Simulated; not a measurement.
**Ca4H12Rh3: a ladder of calculations**

Cell of run 1: a Materials Project structure (computed, not necessarily an observed phase), taken as it stands.

```
Ca H Rh
1.0
    -3.63525    3.63525    3.63525
     3.63525   -3.63525    3.63525
     3.63525    3.63525   -3.63525
Ca H Rh
4 12 3
Direct
  0.00000 0.00000 0.50000
  0.00000 0.50000 0.00000
  0.50000 0.00000 0.00000
  0.50000 0.50000 0.50000
  0.73282 0.73282 0.00000
  0.26718 0.00000 0.26718
  0.00000 0.26718 0.26718
  0.26718 0.26718 0.00000
  0.73282 0.00000 0.73282
  0.00000 0.73282 0.73282
  0.75000 0.25000 0.50000
  0.75000 0.50000 0.25000
  0.50000 0.25000 0.75000
  0.25000 0.50000 0.75000
  0.25000 0.75000 0.50000
  0.50000 0.75000 0.25000
  0.00000 0.50000 0.50000
  0.50000 0.50000 0.00000
  0.50000 0.00000 0.50000
```

Atom numbers follow the list; atoms alike are taken as one site, whose name carries the number of the first.

All runs are DFT with the program (plane waves and PAW, scalar-relativistic unless spin–orbit coupling is named, Γ-centred meshes, Fermi–Dirac smearing where given) in this cell.

Run 1: PBE, atoms as given; 420 eV, 7×7×7 k-points, smearing 0.05 eV.
Run 2: r2SCAN, atoms as given; 500 eV, 7×7×7 k-points, smearing 0.05 eV.
Run 3: PBE with spin–orbit coupling, atoms as given; 420 eV, 7×7×7 k-points, smearing 0.05 eV.
Run 4: PBE, gradients read without the response of the cores, atoms as given; 420 eV, 7×7×7 k-points, smearing 0.05 eV.

(1) What does each run give, and what moves the gradients most?

Results:

(1) 

```tsv
run	Ca V_zz (η)	H5 V_zz (η)	H11 V_zz (η)	Rh V_zz (η)
1	2.38 (0.00)	0.76 (0.00)	0.65 (0.00)	-4.66 (0.00)
2	2.34 (0.00)	0.75 (0.00)	0.61 (0.00)	-4.83 (0.00)
3	2.38 (0.00)	0.76 (0.00)	0.65 (0.00)	-4.70 (0.00)
4	2.37 (0.00)	0.76 (0.00)	0.65 (0.00)	-5.51 (0.00)
```

V_zz in 10²¹ V/m². Against run 1, the gradient tensors on these sites move by at most 0.17 in run 2 (Rh), 0.04 in run 3 (Rh), 0.85 in run 4 (Rh). Taken one at a time, the response of the cores moves the tensors on these sites by up to 0.85 (largest principal value of the change, on Rh), the functional (r2SCAN with its higher cutoff) by 0.17 (Rh), spin–orbit coupling by 0.04 (Rh).

With these PAW files V_zz is typically within 2 to 3 % of all-electron values, but misses above 10 % occur on Rh. In runs 1, 2, 3, 4 there is no gap above 0.1 eV, so the gradients can move by 10 % or more with the k-mesh.

Time and hardware: 4 timed runs behind this (inputs of 19 atoms) needed 24 s to 3.8 min of wall time each, on one thread of Arm Neoverse V1. Launch command: `dft run input.yaml --threads 1 --pin off --max-ram 2560MiB --backend cpu --events-out ev --progress --plain --runs-dir out`. The hosts were shared with other jobs. The program was a development build.
